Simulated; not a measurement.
## MoPt2 under changes of volume

One of the cells (14.771 Å³/atom); the others are scaled copies at fixed shape and fractional positions:

```
CELL_PARAMETERS angstrom
-1.37400 1.95750 4.11900
1.37400 -1.95750 4.11900
1.37400 1.95750 -4.11900
ATOMIC_POSITIONS crystal
Pt 0.35300 0.35300 0.00000
Pt 0.64700 0.64700 0.00000
Mo 0.00000 0.00000 0.00000
```

| Item | Value |
| --- | --- |
| Program | unnamed code |
| Functional | r2SCAN |
| Potentials or basis | all-electron LAPW, scalar-relativistic |
| Cutoff | 347 eV (chosen from the basis error) |
| Basis error allowed | 0.002 eV/atom |
| k mesh | 12 × 12 × 12 |
| Occupations | fermi-dirac, width 0.05 eV |
| Spin | no spin polarisation |

```csv
volume (Å³/atom),energy over the lowest point (meV/atom),pressure (GPa),largest force (eV/Å)
13.885,197.68,42.2,6.466
14.180,128.79,32.7,5.981
14.476,76.44,24.3,5.528
14.771,38.87,16.7,5.104
15.067,?,?,?
15.362,1.99,3.9,4.337
15.658,0.00,-1.5,3.990
```

Task: What does the run at 15.067 Å³/atom give?

Result: Energy over the lowest point 14.53 meV/atom; pressure 9.9 GPa; largest force 4.708 eV/Å.

Worked out: A Birch-Murnaghan fit of order 3 (a polynomial in V^(-2/3)) to the other rows has its minimum at 15.57 Å³/atom with B0 = V·E''(V) = 278 GPa and B' = 4.9 at fixed shape and positions, which overstates the stiffness. It gives 14.51 meV/atom at 15.067 Å³/atom, against the run's 14.53, and -dE/dV = 9.9 GPa, against 9.9.

Energies are extrapolated to zero smearing.

Caveats: forces of over 1 eV/Å show positions far from the minimum, so gaps and moduli don't describe the material at rest.

The runs don't all hold the same shells in valence.

Cost: 7 timed runs behind this (r2SCAN single point; inputs of 3 atoms) took 3.3 to 3.4 min of wall time each (median 3.3 min), on 2 threads of Arm Neoverse V2. Launch command: `dft run input.yaml --threads 2 --pin off --max-ram 8192MiB --backend cpu --events-out ev --progress --plain --runs-dir out`. The hosts were shared, and the program was a development build.
